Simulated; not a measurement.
A sound run on TiNi (Pm-3m), volume scaled by 0.74, no spin polarisation (DFT, r2SCAN, PAW with the program's default frozen-core files, scalar-relativistic):

```yaml
crystal:
  lattice:
    - [2.7027182738, 0.0, 0.0]
    - [0.0, 2.7027182738, 0.0]
    - [0.0, 0.0, 2.7027182738]
  atoms:
    - { symbol: Ti, position: [0.5, 0.5, 0.5] }
    - { symbol: Ni, position: [0.0, 0.0, 0.0] }
kpoints:
  mp_grid: { grid: [11, 11, 11] }
scf:
  occupations: { method: fermi_dirac, width: 0.05 }
hamiltonian:
  xc: r2scan
  pseudopotentials: { kind: paw }
output:
  forces: true
  stress: true
  eigenvalues: true
```

It converged in 8 iterations. The run has no spin polarisation. Pressure 96.18 GPa.

The input is then changed, output keys apart:

```diff
+  max_iter: many
```

Q: What does the program do with it?

A: The input was rejected before any iteration. The fault put in on purpose is a value of the wrong type; the log may name another complaint first.
```
Error: YAML parse error: error: line 13 column 13: invalid u64
  --> <input>:13:13
   |
11 | scf:
12 |   occupations: { method: fermi_dirac, width: 0.05 }
13 |   max_iter: many
   |             ^ invalid u64
14 | hamiltonian:
15 |   xc: r2scan
   |
```
